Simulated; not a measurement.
Set up this calculation, as the native input.

```yaml
Task: single point
Functional: PBE
Potentials_or_basis: built-in PAW earlier set
Cutoff: "930 eV (not typed: the program's choice for these potentials)"
k_mesh: 10 × 10 × 10
Occupations: fermi-dirac, width 0.05 eV
Spin: no spin polarisation
```

The system is Al2O3.

```xyz
5
Lattice="1.5008 0.8665 5.7667 -1.5008 0.8665 5.7667 0.0000 -1.7330 5.7667" Properties=species:S:1:pos:R:3 pbc="T T T"
Al    0.0000    0.0000    5.3066
Al    0.0000    0.0000   13.9623
O     0.0000    0.0000    3.3475
O     0.0000    0.0000    7.2293
O     0.0000    0.0000   16.8128
```

Measurements of this composition are mostly on another form, of space group No. 167.

The input as run:

input.yaml

```yaml
crystal:
  lattice:
    - [1.500843248, 0.8665122532, 5.76671378]
    - [-1.500843248, 0.8665122532, 5.76671378]
    - [0.0, -1.7330245065, 5.76671378]
  atoms:
    - { symbol: Al, position: [0.30673961, 0.30673961, 0.30673961] }
    - { symbol: Al, position: [0.80706128, 0.80706128, 0.80706128] }
    - { symbol: O, position: [0.19349481, 0.19349481, 0.19349481] }
    - { symbol: O, position: [0.41787587, 0.41787587, 0.41787587] }
    - { symbol: O, position: [0.97182741, 0.97182741, 0.97182741] }
hamiltonian:
  xc: pbe
  pseudopotentials: { kind: paw, source: dft }
kpoints:
  mp_grid: { grid: [10, 10, 10] }
scf:
  occupations: { method: fermi_dirac, width: 0.05 }
output:
  forces: true
  stress: true
  eigenvalues: true
  write_density: true
  write_potential: true
  elf: true
  volumetric_format: npy
```

Potentials or basis: built-in PAW earlier set.

Launch:

```sh
$ dft run input.yaml --threads 2 --pin off --max-ram 5632MiB --backend cpu --events-out ev --progress --plain --runs-dir out
```

Results of the run:

| Item | Value |
| --- | --- |
| Pressure | 7.7 GPa |
| Largest force | 0.080 eV/Å |
| Band gap on the k mesh | 4.31 eV, direct |

It took 20 s on 2 threads of Arm Neoverse V2 (shared host), peak memory 0.6 GiB.
